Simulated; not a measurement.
The elements of this relaxed crystal are hidden behind letters.

```
lattice vectors (Å)
   0.0000    2.2425    2.2425
   2.2425    0.0000    2.2425
   2.2425    2.2425    0.0000
fractional positions
X 0.0000 0.0000 0.0000
Z 0.5000 0.5000 0.5000
```

The calculation used DFT PBE, scalar-relativistic, plane waves, PAW. Plane waves to 420 eV, a 22×22×22 mesh through Γ for the 2-atom cell and 0.10 eV Gaussian smearing; no spin polarisation.

```
Space group                                 : Fm-3m (No. 225)
Conventional cell                           : a = 4.485 Å
Volume per atom                             : 11.28 Å³
Density                                     : 7.72 g/cm³
Formation energy                            : −0.54 eV/atom
Gap on the 22×22×22 mesh of the 2-atom cell : 0 eV (a metal)
```

Energies are uncorrected and count from the elements' standard states at the same level.

Question: X is a d-block element of period 5 and Z is a p-block element of period 2. Which elements are they?

Answer: X = Nb, Z = C, so the formula is NbC, here in the rock salt type. Density times volume gives a mean mass of 7.72 × 11.28/1.6605 = 52.4 u per atom, and this set has 52.5 u. Around Nb lie 6 C at 2.24 Å; C has 6 Nb at 2.24 Å. Other sets within the hints have nearly the same mass, so mass alone doesn't settle it; this one was computed.

A later test with randomly moved atoms came back to the same energy, though modes that don't fit the test's cell weren't probed.

Wall-clock times with 2 atoms in the input, where recorded: PBE single point (2 runs), 1.1 to 3.3 s each; PBE cell relaxation (2 runs), 4.9 to 38 s each. They ran on one thread of Intel Xeon at 2.7 GHz. Launch command: `dft run input.yaml --threads 1 --pin off --max-ram 2560MiB --backend cpu --events-out ev --progress --plain --runs-dir out`. The times give a sense of scale, and aren't a controlled comparison. The hosts were shared with other jobs. The program was a development build.
